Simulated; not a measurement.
## Zr2Ir

Computed with an electronic-structure code (plane waves, PAW, 420 eV cutoff): PBE, scalar-relativistic, no spin polarisation, 8×8×8 k-mesh, Gaussian smearing of 0.05 eV. The datasets are the program's generated set soft_2.

```yaml
crystal:
  lattice:
    - [-3.26407, 3.26407, 2.87204]
    - [3.26407, -3.26407, 2.87204]
    - [3.26407, 3.26407, -2.87204]
  atoms:
    - { symbol: Ir, position: [0.75000, 0.75000, 0.00000] }
    - { symbol: Ir, position: [0.25000, 0.25000, 0.00000] }
    - { symbol: Zr, position: [0.67094, 0.17094, 0.84189] }
    - { symbol: Zr, position: [0.32906, 0.82906, 0.15811] }
    - { symbol: Zr, position: [0.82906, 0.67094, 0.50000] }
    - { symbol: Zr, position: [0.17094, 0.32906, 0.50000] }
```

The chain of runs began from a structure of the Materials Project database, expanded in volume; all values here are this work's own. Such entries can be computed or ordered models and not known phases.

The run above is the reference. The same cell was run again with other input settings; several of them aren't fit for production, so the rows show the settings' effect and aren't properties of the material.

```tsv
keys changed	outcome	ΔE (meV/atom)	P (GPa)	gap on the mesh (eV)	cell moment (μB)	largest force component (eV/Å)	SCF iterations	rough core-seconds	new warnings
none (reference)	converged	0.0	0.0	metal	–	0.000	–	–	–
hamiltonian.xc: "pbe" → "r2scan"; hamiltonian.dispersion: "d3bjatm"	converged	–	-2.3	metal	–	0.124	8	30	cutoff below recommended
scf.occupations.method: "gaussian" → "fermi_dirac"	converged	-0.3	0.0	metal	–	0.013	6	16	–
hamiltonian.hubbard: {"sites": [{"species": "Zr", "l": "d", "u_eff": 6.0}], "double_counting": "fll"}	converged	–	11.3	metal	–	0.329	11	40	filled band counts differ across k points
scf.initial_density.chi_scale: 0.1; basis.ecutwfc: 420 → "300 eV"; hamiltonian.hubbard: {"sites": [{"species": "Zr", "l": "d", "u_eff": 4.0}], "double_counting": "fll"}	converged	–	5.8	metal	–	0.241	10	20	cutoff below recommended; filled band counts differ across k points
scf.occupations.width: 0.05 → 0.1	converged	-0.1	0.0	metal	–	0.008	6	15	–
kpoints.mp_grid.shift: [0.5, 0.5, 0.5]; kpoints.mp_grid.grid: [8, 8, 8] → [5, 5, 5]	converged	-3.8	0.0	metal	–	0.080	6	5	–
scf.algorithm: "density_mixing"; scf.lower_state_search: "standard"; scf.mixing.algorithm: "anderson"; scf.mixing.beta: 0.2	converged	0.0	0.0	metal	–	0.000	8	17	–
scf.n_extra_bands: 4; scf.mixing.preconditioner: "local_kerker"	converged	0.0	0.0	metal	–	0.000	6	21	–
```

ΔE is the energy with the smearing extrapolated to zero. It is left out where the change alters the Hamiltonian or the spin treatment. The varied runs start from atomic densities (corrected by the program's trained start where that serves), with the default search for lower states unless a row changes it.

(1) What happens with these changes: scf.occupations.method: "gaussian" → "methfessel_paxton"; scf.occupations.width: 0.05 → 0.3?

Answer:

(1) outcome converged, ΔE (meV/atom) -1.1, P (GPa) 0.0, gap on the mesh (eV) metal, largest force component (eV/Å) 0.009, SCF iterations 6, rough core-seconds 15.

The pair part of a dispersion correction pulls inward (a three-body part mostly pushes out), and in metals and ionic crystals with large ions it often overbinds.

Of the reference: Scalar-relativistic only: spin–orbit splittings of the heavy atoms' levels are missing.

Hardware used for the timed runs behind this: 4 threads of Arm Neoverse V2. The hosts were shared, and the program was a development build.
